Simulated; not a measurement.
The system is CsFe2As2.

```
Cs As Fe
1.0
    -1.83584    1.83584    8.00644
     1.83584   -1.83584    8.00644
     1.83584    1.83584   -8.00644
Cs As Fe
1 2 2
Direct
  0.00000 0.00000 0.00000
  0.34437 0.34437 0.00000
  0.65563 0.65563 0.00000
  0.25000 0.75000 0.50000
  0.75000 0.25000 0.50000
```

The cell is a database's computed one.

Base run:

* Program: an electronic-structure code
* Functional: PBE
* Potentials or basis: built-in PAW
* Cutoff: 420 eV (not typed: the program's choice for these potentials)
* k mesh: 7 × 7 × 7
* Occupations: fermi-dirac, width 0.05 eV
* Spin: collinear spin, ferromagnetic start
* Starting moments: [0.0, 0.0, 0.0, 3.0, 3.0] μB

Its results: band gap on the k mesh none (metal or under the smearing width); pressure -0.1 GPa; net moment 2.09 μB per cell; site moments Cs -0.01; As -0.08; Fe +1.20 μB; largest force 0.518 eV/Å.

Problem. After a change of settings the same cell gave: band gap on the k mesh none (metal or under the smearing width); pressure -4.3 GPa; net moment 2.02 μB per cell; site moments Cs -0.01; As -0.08; Fe +1.15 μB; largest force 0.919 eV/Å. Which change was it?
A. functional from PBE to LDA
B. functional from PBE to RPBE
C. functional from PBE to PBEsol

Solution. C.

PBEsol binds more tightly than PBE, so the same cell stands under less pressure.

Caveats: spin-orbit coupling is left out, which moves the levels of the heavy elements; only a ferromagnetic start was run, and an antiferromagnetic order may lie lower in energy; the PAW data sets come from PBE, with cores solved anew for the run's functional, which leaves a small shift of forces and pressure (some runs).

Wall times with 5 atoms in the input: PBEsol band structure, 34 s; RPBE band structure, 40 s; PBE band structure, 40 s; LDA band structure, 54 s. They ran on 2 threads of Arm Neoverse V2. Launch command: `dft run input.yaml --threads 2 --pin off --max-ram 5632MiB --backend cpu --events-out ev --progress --plain --runs-dir out`. This isn't a like-for-like benchmark. The hosts were shared with other jobs. The program was a development build.
